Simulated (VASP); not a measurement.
Set up this calculation in VASP 6.6.1, as the native input.

```yaml
Task: single point
Functional: PBE
Potentials_or_basis: VASP PAW PBE potentials, release 64 (Cd, Te)
Cutoff: 520 eV
k_mesh: 6 × 6 × 4
Occupations: fermi-dirac, width 0.02 eV
Spin: no spin polarisation
Dipole_correction: no
Further_INCAR_settings: ALGO = Fast; EDIFF = 1e-06; NBANDS = 26
```

The structure of CdTe lies in POSCAR:

```
CdTe
1.0
    2.3667444257     -4.0980118338      0.0000000000
    2.3667444257      4.0980118338      0.0000000000
    0.0000000000      0.0000000000      7.7580119372
Cd Te
2 2
Direct
    0.8333548525      0.1666451475      1.0001077251
    0.1666451475      0.8333548525      0.5001077251
    0.1667123149      0.8332876851      0.8748922749
    0.8332876851      0.1667123149      0.3748922749
```

The cell comes from a database or a generator and needn't be the stable form of this composition.

The cell isn't the ideal one: hydrostatic strain +2.1%.

One way to write it, as run:

INCAR

```
SYSTEM = CdTe
ALGO = Fast
EDIFF = 1E-6
ENCUT = 520
GGA = PE
ISIF = 2
ISMEAR = -1
LASPH = .True.
LCHARG = .False.
LREAL = .False.
LWAVE = .False.
NBANDS = 26
NELM = 100
PREC = Accurate
SIGMA = 0.02
```

KPOINTS

```
k-points
0
Gamma
  6 6 4
  0 0 0
```

Potentials or basis: VASP PAW PBE potentials, release 64 (Cd, Te).

Command:

```sh
$ cat potpaw_PBE.64/Cd/POTCAR potpaw_PBE.64/Te/POTCAR > POTCAR
$ mpirun -np 1 vasp_std > vasp.out
```

Results of the run:

| Quantity | Value |
| --- | --- |
| Pressure | -1.1 GPa |
| Band gap on the k mesh | 0.50 eV, direct |

Caveat: spin-orbit coupling is left out, which moves the levels of the heavy elements.

Wall time 54 s on 1 thread of Intel(R) Xeon(R) 6975P-C (Granite Rapids), on a shared host, peak memory 0.34 GiB.
